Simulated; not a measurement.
**ScF3: what a change of basis.ecutwfc does**

All numbers are calculated (PBE, no spin polarisation, no spin-orbit coupling; PAW set soft_2, 420 eV, k-mesh 2×2×2 shifted by half a step), not measured. These are the settings of the reference run.

Cell:

```
cell
1.0
     0.0000    6.6347   -4.6912
     5.7458   -3.3173   -4.6912
    -5.7458   -3.3173   -4.6912
Sc F
8 24
Direct
  0.0000 0.0000 0.5000
  0.5000 0.0000 0.5000
  0.0000 0.5000 0.5000
  0.5000 0.5000 0.5000
  0.0000 0.0000 0.0000
  0.5000 0.0000 0.0000
  0.0000 0.5000 0.0000
  0.5000 0.5000 0.0000
  0.0000 0.5000 0.2500
  0.5000 0.5000 0.2500
  0.0000 0.0000 0.2500
  0.5000 0.0000 0.2500
  0.0000 0.5000 0.7500
  0.5000 0.5000 0.7500
  0.0000 0.0000 0.7500
  0.5000 0.0000 0.7500
  0.2500 0.0000 0.5000
  0.7500 0.0000 0.5000
  0.2500 0.5000 0.5000
  0.7500 0.5000 0.5000
  0.2500 0.0000 0.0000
  0.7500 0.0000 0.0000
  0.2500 0.5000 0.0000
  0.7500 0.5000 0.0000
  0.5000 0.2500 0.0000
  0.0000 0.2500 0.0000
  0.5000 0.7500 0.0000
  0.0000 0.7500 0.0000
  0.5000 0.2500 0.5000
  0.0000 0.2500 0.5000
  0.5000 0.7500 0.5000
  0.0000 0.7500 0.5000
```

The reference run of this cell is solved again as a single point with these keys changed:

| key | reference run | changed run |
| --- | --- | --- |
| basis.ecutwfc | 420 | 250 eV |

How far do the results move?



| quantity | reference run | changed run |
| --- | --- | --- |
| energy, changed less reference (meV an atom) | 0 | 2166.8 |
| pressure (GPa) | 0.0 | -4.2 |
| largest force (eV/Å) | 0.00 | 0.00 |
| gap on the mesh (eV) | 6.45 | 6.51 |

The energy moves by 2167 meV an atom (69.34 eV for the cell). It took 7 iterations.

Caveats: a single point, atoms not relaxed again; semilocal functionals make gaps too small and can close them; the changed cutoff lies under the advised one, so the shift is an error of the basis.

Time and hardware: 5 timed runs behind this took 1.8 to 16 s of wall time each (median 3.3 s), on 8 threads of Intel Xeon at 2.7 GHz. For example: PBE single point (32 atoms), 3.3 s; PBE cell relaxation (4 atoms), 6.8 s; PBE phonon run, 16 s. Launch command: `dft run input.yaml --threads 8 --pin off --max-ram 14336MiB --backend cpu --events-out ev --progress --plain --runs-dir out`. Each time covers all that its run computed. The hosts were shared with other jobs. The program was a development build.
